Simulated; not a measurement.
SrTiO3 (I4/mcm)

These are results of DFT PBEsol, scalar-relativistic, plane waves, PAW, not measurements.

Plane waves to 420 eV, a k mesh through Γ of 8×8×8 on the computed 10-atom cell and Gaussian smearing (0.02 eV); no spin polarisation.

The structure is relaxed at this level of theory with its symmetry kept. Whether it is the stable form of this composition wasn't checked.

```cif
data_structure
_symmetry_space_group_name_H-M 'I4/mcm'
_symmetry_Int_Tables_number 140
_cell_length_a 5.4871
_cell_length_b 5.4871
_cell_length_c 7.8086
_cell_angle_alpha 90.000
_cell_angle_beta 90.000
_cell_angle_gamma 90.000
_cell_volume 235.10
loop_
_atom_site_label
_atom_site_type_symbol
_atom_site_symmetry_multiplicity
_atom_site_Wyckoff_symbol
_atom_site_fract_x
_atom_site_fract_y
_atom_site_fract_z
_atom_site_occupancy
Sr1 Sr 4 b 0.00000 0.50000 0.25000 1
Ti1 Ti 4 c 0.00000 0.00000 0.00000 1
O1 O 4 a 0.00000 0.00000 0.25000 1
O2 O 8 h 0.22535 0.72535 0.00000 1
```

* Space group: I4/mcm (No. 140)
* Volume per atom: 79.3 bohr³
* Formation energy from the elements' standard states (uncorrected): -3.258 eV/atom
* Kohn–Sham band gap: 1.97 eV, indirect from (0.000, 0.000, 0.130) to Γ
* Löwdin character of the top 1 eV of the valence band: O 2p 94 %
* Löwdin character of the lowest 1 eV of the conduction band: Ti 3d 87 %, O 2p 11 %
* Electron masses at the edge by Cartesian direction of the standard setting (m_e; degenerate bands sorted by energy; no spin-orbit coupling): x: 0.91, 0.67, 0.39; y: 0.91, 0.67, 0.39; z: 0.41, 0.41, 6.7
* Hole masses at the edge by Cartesian direction of the standard setting (m_e; degenerate bands sorted by energy; no spin-orbit coupling): x: 1.9; y: 1.9; z: 0.93
* Bulk modulus: 182 GPa
* Its pressure derivative: 4.2
* Electronic dielectric constant xx, yy, zz of the standard setting (independent particles): 6.5, 6.5, 6.5
* Bader charges (e): Sr (2 in the cell) 1.57, Ti (2 in the cell) 2.22, O (2 in the cell) -1.27, O (4 in the cell) -1.26

A ferromagnetic start lost its moments in a first run, so spin was left out; other magnetic orders weren't tried.

Time and hardware: 14 of the runs behind this took 3.4 s to 6.8 min of wall time each (median 64 s), on 1 to 4 threads of Arm Neoverse V1 or Intel Xeon Platinum 8259CL (Skylake/Cascade Lake), where recorded. For example: PBEsol fixed-volume relaxation (7 runs), 50 to 77 s each on 2 threads; PBEsol cell relaxation, 86 s on 4 threads; PBEsol single point, 1.8 min on 2 threads. Launch command of the longest: `dft run input.yaml --threads 2 --pin off --max-ram 5120MiB --backend cpu --events-out ev --progress --plain --runs-dir out`. Each time covers all that its run computed. Some hosts were shared, and the program was a development build.
